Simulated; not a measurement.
**Ga2Cu under pressure**

All numbers below come from DFT PBEsol, scalar-relativistic, plane waves, PAW. Settings: 420 eV plane-wave cutoff, Γ-centred 16×16×8 mesh, Fermi-Dirac smearing of 0.15 eV. No spin polarisation. Phonons by linear response, acoustic sum rule imposed.

Equilibrium structure at this level:
```cif
data_structure
_symmetry_space_group_name_H-M 'P4/mmm'
_symmetry_Int_Tables_number 123
_cell_length_a 2.8035
_cell_length_b 2.8035
_cell_length_c 5.7467
_cell_angle_alpha 90.000
_cell_angle_beta 90.000
_cell_angle_gamma 90.000
_cell_volume 45.17
loop_
_atom_site_label
_atom_site_type_symbol
_atom_site_symmetry_multiplicity
_atom_site_Wyckoff_symbol
_atom_site_fract_x
_atom_site_fract_y
_atom_site_fract_z
_atom_site_occupancy
Ga1 Ga 2 h 0.50000 0.50000 0.28349 1
Cu1 Cu 1 a 0.00000 0.00000 0.00000 1
```

In a metal, frequencies and elastic constants depend on the k mesh and the smearing, soft modes and shear constants most.

Question: The cell is relaxed again at 8 and 25 GPa. How do volume, gap and optical modes at Γ (cm⁻¹, counted from the lowest optical one; a degenerate one stands once) change?

Answer:
```tsv
	0 GPa	8 GPa	25 GPa
V/V0	1.000	0.930	0.839
gap (eV)	0.00	0.00	0.00
mode 1	72	79	88
mode 3	149	169	198
mode 5	191	220	264
mode 6	239	271	320
```

Time and hardware: 3 timed runs behind this (PBEsol phonon) needed 2.9 to 3.9 min of wall time each, on one thread of Arm Neoverse V2. Launch command: `dft run input.yaml --threads 1 --pin off --max-ram 3072MiB --backend cpu --events-out ev --progress --plain --runs-dir out`. The hosts were shared, so the times are rough. The program was a development build.
